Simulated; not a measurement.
Wanted: the native input for a run.

| Item | Value |
| --- | --- |
| Task | relaxation of cell and atoms |
| Functional | RPBE |
| Dispersion | D4 |
| Potentials or basis | built-in PAW |
| Cutoff | 420 eV (not typed: the program's choice for these potentials) |
| k mesh | 7 × 7 × 7 |
| Occupations | fermi-dirac, width 0.05 eV |
| Spin | no spin polarisation |

Crystal: HfPbO3.

```xyz
5
Lattice="4.1555 0.0000 0.0000 0.0000 4.1555 0.0000 0.0000 0.0000 4.1555" Properties=species:S:1:pos:R:3 pbc="T T T"
Pb    0.0000    0.0000    0.0000
Hf    2.0777    2.0777    2.0777
O     2.0777    2.0777    0.0000
O     2.0777    0.0000    2.0777
O     0.0000    2.0777    2.0777
```

The cell comes from a database or a generator and needn't be the stable form of this composition.

One way to write it, as run:

input.yaml

```yaml
crystal:
  lattice:
    - [4.155481, 0.0, 0.0]
    - [0.0, 4.155481, 0.0]
    - [0.0, 0.0, 4.155481]
  atoms:
    - { symbol: Pb, position: [0.0, 0.0, 0.0] }
    - { symbol: Hf, position: [0.5, 0.5, 0.5] }
    - { symbol: O, position: [0.5, 0.5, 0.0] }
    - { symbol: O, position: [0.5, 0.0, 0.5] }
    - { symbol: O, position: [0.0, 0.5, 0.5] }
hamiltonian:
  xc: rpbe
  pseudopotentials: { kind: paw }
  dispersion: d4
kpoints:
  mp_grid: { grid: [7, 7, 7] }
scf:
  occupations: { method: fermi_dirac, width: 0.05 }
output:
  forces: true
  stress: true
  eigenvalues: true
relax:
  f_tol: 0.01
  max_steps: 40
  cell: { stress_tol: 0.05 }
```

Potentials or basis: built-in PAW.

The run is started by

```bash
$ dft run input.yaml --threads 2 --pin off --max-ram 5632MiB --backend cpu --events-out ev --progress --plain --runs-dir out
```

It gave:

The energy gained by relaxing is 0.0 meV/atom. The ionic steps are 2 and the pressure after relaxing is 0.0 GPa. The band gap on the k mesh is 2.78 eV, indirect (least direct gap 2.90 eV).

Caveat: odd divisions of the mesh miss points on the zone boundary, where band edges often lie, so the gap on the mesh can be too wide; the plane-wave basis is chosen anew once the cell has moved, so the energies of steps on either side of that aren't comparable; the pressure holds a Pulay correction of +0.5 GPa for the finite cutoff; spin-orbit coupling is left out, which as a rule narrows the gap of such compounds by several tenths of an eV; the PAW data sets come from PBE, with cores solved anew for the run's functional, which leaves a small shift of forces and pressure.

Run time: 4.1 s on 2 threads of Arm Neoverse V2, on a shared host, peak memory 0.4 GiB.
